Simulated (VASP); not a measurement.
A run of VASP 6.6.1:

INCAR

```
SYSTEM = Te2Pd
PREC = Accurate
ENCUT = 520
EDIFF = 1E-7
ISMEAR = 0
SIGMA = 0.1
LREAL = .False.
LASPH = .True.
NELM = 100
ALGO = Fast
ISIF = 3
LWAVE = .False.
LCHARG = .False.
IBRION = 2
NSW = 80
EDIFFG = -0.002
```

The input KPOINTS:

```
Automatic mesh
0
Gamma
  12 12 8
  0 0 0
```

Contents of POSCAR:

```
Te2Pd                                   
1.0
    4.0112103592      0.0000000000     -0.0000000000
   -2.0056051796      3.4738100687      0.0000000000
   -0.0000000000     -0.0000000000      5.0307635253
  Te              Pd            
     2     1
Direct
     0.3333333300000021    0.6666666699999979    0.2680141492772954
     0.6666666699999979    0.3333333300000021    0.7319858507227048
     0.0000000000000000    0.0000000000000000    0.0000000000000000
```

Potentials or basis: VASP PAW LDA potentials, release 64 (Te, Pd).

Run with:

```bash
$ cat potpaw_LDA.64/Te/POTCAR potpaw_LDA.64/Pd/POTCAR > POTCAR
$ mpirun -np 1 vasp_std > vasp.out
```

Hardware: 1 thread of Intel(R) Xeon(R) Platinum 8488C (Sapphire Rapids), on a shared host.

Problem. Estimate the wall time of this run.

Solution. It took 5.1 min on 1 thread of Intel(R) Xeon(R) Platinum 8488C (Sapphire Rapids), with other jobs on the host, peak memory 0.27 GiB. Counts: scf iterations 30, k points 131, ion steps 4.
